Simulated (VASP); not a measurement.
Runs of VASP 6.6.1 on ScAs. It takes space group Fm-3m (No. 225, cubic). Conventional cell: a = 5.464 Å, b = 5.464 Å, c = 5.464 Å, α = 90.00°, β = 90.00°, γ = 90.00°. Sc (site symmetry m-3m) is surrounded by 6 As at 2.73 Å. As (site symmetry m-3m) is surrounded by 6 Sc at 2.73 Å. 

| task | cell | k mesh | cutoff (eV) | smearing | gap on the mesh (eV) | pressure (GPa) | relaxed volume (Å³/atom) |
| --- | --- | --- | --- | --- | --- | --- | --- |
| single point | cell and atoms relaxed tightly for response | 14 × 14 × 14 | 520 | fermi-dirac 0.15 eV | none | 0.5 | - |
| relaxation of cell and atoms | relaxed from: cell and atoms relaxed tightly for response | 14 × 14 × 14 | 600 | fermi-dirac 0.15 eV | none | 0.0 | 19.28 |
| relaxation of cell and atoms | relaxed | 14 × 14 × 14 | 600 | gaussian 0.1 eV | none | 0.0 | 19.28 |
| single point | Fm-3m, 19.19 Å³/atom | 14 × 14 × 14 | 520 | gaussian 0.1 eV | none | 0.4 | - |
| single point | Fm-3m, 20.39 Å³/atom | 6 × 6 × 6 | 520 | gaussian 0.1 eV | none | (a) | - |

Alike in all rows: level LDA; potentials or basis VASP PAW LDA potentials, release 64 (Sc_sv, As); no spin polarisation.

Q: Estimate the missing entries.

A: (a) -4.9.

A k mesh can miss the band edges, and the runs leave out spin-orbit coupling on As.

A gap of «none» marks a metal or a gap under the smearing width.

Wall time of the runs with 2 atoms in the input: LDA single point (3 runs), 9.7 to 38 s each; LDA cell relaxation (2 runs), 66 to 67 s each. They ran on one MPI rank of Intel Xeon Platinum 8488C (Sapphire Rapids). Launch command: `mpirun -np 1 vasp_std > vasp.out`. This isn't a like-for-like benchmark. The hosts were shared with other jobs.
